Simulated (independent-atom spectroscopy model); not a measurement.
Calculated core-loss signals from Born partial cross sections, each subshell integrated from its own tabulated edge; fine structure, white lines and giant resonances are missing. Listed are K, p, d and f edges from 35 to 3200 eV; where a pair is split by more than 0.35 of the window only the lower edge is given, and overlap of windows is ignored. Conditions: 100 keV beam, collection semi-angle 10 mrad, window 50 eV.

Question: Every element of the compound shows at least one peak. Which elements are present, and in what ratio?

```csv
edge (eV),relative intensity
162,100.0
399,30.8
532,4.5
```

In this model the signal per atom, relative to the largest, is 1.00 for the peak at 162, 0.154 for the peak at 399, 0.0227 for the peak at 532.

Answer: Sc₂SO₂. Assignments: 162 S L2,3, 399 Sc L2,3, 532 O K. Intensity over signal per atom gives S 100.0/1.00 ≈ 100, Sc 30.8/0.154 ≈ 200, O 4.5/0.0227 ≈ 200, in the ratio 1 : 2 : 2.
